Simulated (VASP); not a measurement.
## VSe2 under changes of volume

One of the cells (20.330 Å³/atom); the others are scaled copies at fixed shape and fractional positions:

```xyz
3
Lattice="3.3772 0.0000 0.0000 -1.6886 2.9248 0.0000 0.0000 0.0000 6.1746" Properties=species:S:1:pos:R:3 pbc="T T T"
Se    1.6886    0.9749    4.6310
Se    0.0000    1.9498    1.5437
V     0.0000    0.0000    0.0000
```

```yaml
Program: VASP 6.6.1
Functional: PBE
Potentials_or_basis: VASP PAW PBE potentials, release 64 (Se, V_sv)
Cutoff: 520 eV
k_mesh: 9 × 9 × 5
Occupations: fermi-dirac, width 0.05 eV
Spin: collinear spin, ferromagnetic start
Starting_moments: "[0.0, 0.0, 2.0] μB"
```

```tsv
volume (Å³/atom)	energy over the lowest point (meV/atom)	pressure (GPa)	moment (μB per cell)	largest force (eV/Å)
18.736	54.92	9.7	0.44	1.168
19.134	32.91	7.4	0.58	0.888
19.533	17.03	5.1	0.64	0.626
20.330	1.08	1.2	0.72	0.158
20.729	0.00	-0.4	0.76	0.052
21.127	?	?	?	?
```

Task: What does the run at 21.127 Å³/atom give?

Result: Energy over the lowest point 2.94 meV/atom; pressure -1.9 GPa; moment 0.79 μB per cell; largest force 0.246 eV/Å.

Worked out: A Birch-Murnaghan fit of order 3 (a polynomial in V^(-2/3)) to the other rows has its minimum at 20.63 Å³/atom with B0 = V·E''(V) = 84 GPa and B' = 4.6 at fixed shape and positions, which overstates the stiffness. It gives 2.85 meV/atom at 21.127 Å³/atom, against the run's 2.94, and -dE/dV = -1.9 GPa, against -1.9. A parabola through the other rows of the moment, of slope -0.0601 μB per Å³/atom there, extrapolates to 0.74 μB, against the run's 0.79.

Energies are extrapolated to zero smearing.

Caveats: this functional lacks dispersion, which binds the layers, so the pressure and a relaxed spacing across them are unreliable; forces of over 1 eV/Å show positions far from the minimum, so gaps and moduli don't describe the material at rest (some runs).

Time and hardware: 6 timed runs behind this (PBE equation of state; inputs of 3 atoms) needed 91 s to 2.3 min of wall time each (median 2 min), on one MPI rank of AMD EPYC 9R45 (Zen 5). Launch command: `mpirun -np 1 vasp_std > vasp.out`. The hosts were shared, so the times are rough.
